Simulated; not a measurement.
Method: DFT PBE, scalar-relativistic, plane waves, PAW.

Plane waves to 420 eV, a k mesh through Γ of 9×9×9 on the computed 4-atom cell and Gaussian smearing (0.02 eV); no spin polarisation.

Structure with the computed forces (eV/Å) in the last three columns:

```xyz
4
Lattice="1.8799 1.0854 6.4548 -1.8799 1.0854 6.4548 0.0000 -2.1708 6.4548" Properties=species:S:1:pos:R:3:forces:R:3 pbc="T T T" pressure_GPa=8.73
In    0.0000    0.2250    0.0000    0.0000   -2.0390    0.1470
Ag    0.0000    0.0000    9.6821    0.0000    0.1330    0.0020
S     0.0000    0.0000   14.2327    0.0000    0.6020    2.1740
S     0.0000    0.0000    5.1315    0.0000    1.3040   -2.3230
```

Stress tensor (GPa, compression positive):

```
 7.79  0.00  0.00
 0.00  9.06 -1.86
 0.00 -1.86  9.33
```

Timing: the PBE single point behind this (4 atoms in its input) took 22 s of wall time on one thread (processor not recorded). The program was a development build.
